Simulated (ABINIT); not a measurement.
A calculation with ABINIT 10.8.3 (patched build) of LaAs (native input, structure from a POSCAR):

run.abi

```
pp_dirpath "./"
pseudos "La.GGA_PBE-JTH.xml, As.GGA_PBE-JTH.xml"

structure "poscar:POSCAR"
natom 2

ecut 20.0
pawecutdg 40.0
pawxcdev 0

kptopt 1
ngkpt 7 7 8
nshiftk 1
shiftk 0.0 0.0 0.0

ixc 11

nband 20
occopt 3
tsmear 0.00183747

nstep 100
tolvrs 1.0e-9

iomode 3
prtwf 0
prtden 0
prteig 0
prtebands 0
enunit 2
```

Contents of POSCAR:

```
LaAs
1.0
    3.9011810000      0.0000000000      0.0000000000
    0.0000000000      3.9011810000      0.0000000000
    0.0000000000      0.0000000000      3.3887170000
La As
1 1
Direct
    0.0000000000      0.0000000000      0.0000000000  La
    0.5000000000      0.5000000000      0.5000000000  As
```

Potentials or basis: JTH PAW PBE v2.0.

The run is started by

```sh
$ abinit run.abi > log 2>&1
```

The cell comes from a database or a generator and needn't be the stable form of this composition.

Task: Write the same calculation in another form: ASE script, structure from a P1 CIF.

Result: As run:

Contents of run.py:

```python
import json, os
import numpy as np
from ase.units import GPa
from ase.calculators.abinit import Abinit, AbinitProfile
from ase.io import read

atoms = read('LaAs.cif')

profile = AbinitProfile(command='abinit', pp_paths=[os.path.abspath('pseudos')])
params = dict(
    pps='pawxml', xc='PBE',
    ecut=544.2277,
    pawecutdg=1088.4554,
    pawxcdev=0,
    kptopt=1,
    ngkpt=[7, 7, 8],
    nshiftk=1,
    shiftk=[0.0, 0.0, 0.0],
    ixc=11,
    nband=20,
    occopt=3,
    tsmear=0.05,
    nstep=100,
    tolvrs=1e-09,
    prtwf=0,
    prtden=0,
)

atoms.calc = Abinit(profile=profile, directory='run', **params)
energy = atoms.get_potential_energy()
forces = atoms.get_forces()
stress = atoms.get_stress()
print(f'energy {energy:.6f} eV')
print('forces (eV/A)')
print(np.round(forces, 5))
print('stress (GPa, Voigt, tension positive)', np.round(stress / GPa, 4))
json.dump(dict(energy=energy, forces=forces.tolist(), stress=stress.tolist(), cell=atoms.cell.tolist(), frac=atoms.get_scaled_positions(wrap=False).tolist()), open('results.json', 'w'))
```

The input LaAs.cif:

```cif
data_LaAs
_cell_length_a 3.90118100
_cell_length_b 3.90118100
_cell_length_c 3.38871700
_cell_angle_alpha 90.00000000
_cell_angle_beta 90.00000000
_cell_angle_gamma 90.00000000
_space_group_name_H-M_alt 'P1'
_space_group_name_Hall 'P 1'
_space_group_IT_number 1
loop_
_space_group_symop_operation_xyz
'x,y,z'
loop_
_atom_site_label
_atom_site_type_symbol
_atom_site_symmetry_multiplicity
_atom_site_Wyckoff_symbol
_atom_site_fract_x
_atom_site_fract_y
_atom_site_fract_z
_atom_site_occupancy
La1 La 1 a 0.0000000000 0.0000000000 0.0000000000 1
As1 As 1 a 0.5000000000 0.5000000000 0.5000000000 1
```

Potentials or basis: JTH PAW PBE v2.0.

The run is started by

```console
$ python run.py
```

Both were run:

|  | native input, structure from a POSCAR | ASE script, structure from a P1 CIF |
| --- | --- | --- |
| Pressure | 0.2 GPa | 0.2 GPa |
| Band gap on the k mesh | none (metal or under the smearing width) | none (metal or under the smearing width) |
| Valence electrons inside the program's atomic spheres | La 7.94; As 12.65 | La 7.94; As 12.65 |

Keys that steer only the numerical path or the files written may differ.

Cost: of two timed runs behind this (PBE single point; inputs of 2 atoms), the shorter needed 50 s of wall time and the longer 52 s, on one thread of Arm Neoverse V2. The hosts were shared with other jobs.
